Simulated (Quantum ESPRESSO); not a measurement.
The system is LiB.

```
B Li
1.0
     4.00970    0.00000    0.00000
    -2.00485    3.47251    0.00000
     0.00000    0.00000    3.09538
B Li
2 2
Direct
  0.00000 0.00000 0.75000
  0.00000 0.00000 0.25000
  0.66667 0.33333 0.75000
  0.33333 0.66667 0.25000
```

The cell comes from a database or a generator and needn't be the stable form of this composition.

```yaml
Program: Quantum ESPRESSO 7.5
Task: single point
Functional: PBE
Potentials_or_basis: SSSP 1.3 efficiency PBE
Cutoff: 748 eV
Density_cutoff: 5987 eV
k_mesh: 8 × 8 × 9
Occupations: fermi-dirac, width 0.05 eV
Spin: no spin polarisation
```

On this cell: pressure 0.7 GPa; largest force under 0.003 eV/Å; band gap on the k mesh none (metal or under the smearing width).

The same run follows on a disturbed copy (atoms moved at random, drawn with an rms of 0.05 Å):

```
B Li
1.0
     4.00970    0.00000    0.00000
    -2.00485    3.47251    0.00000
     0.00000    0.00000    3.09538
B Li
2 2
Direct
  0.00440 0.00853 0.75544
  0.99304 0.98809 0.24422
  0.65563 0.33506 0.75013
  0.33248 0.66167 0.24725
```

Question: What changes?

Answer: The energy (extrapolated to zero smearing) moves by +9.5 meV/atom; pressure 0.9 GPa; largest force 1.399 eV/Å; band gap on the k mesh none (metal or under the smearing width).

Forces in eV/Å, atoms in the order of the input:
```
B   -0.150 -0.294 -1.359
B    0.051  0.287  1.360
Li   0.180  0.055  0.022
Li  -0.081 -0.048 -0.024
```

Stress tensor (GPa, compression positive):
```
 0.99  0.08 -0.03
 0.08 -1.11 -0.33
-0.03 -0.33  2.79
```

Cost: of two timed runs behind this (PBE single point; inputs of 4 atoms), the shorter took 21 s of wall time and the longer 98 s, on one thread of Arm Neoverse V1. Launch command: `OMP_NUM_THREADS=1 pw.x -in pw.in > pw.out`. The hosts were shared with other jobs.
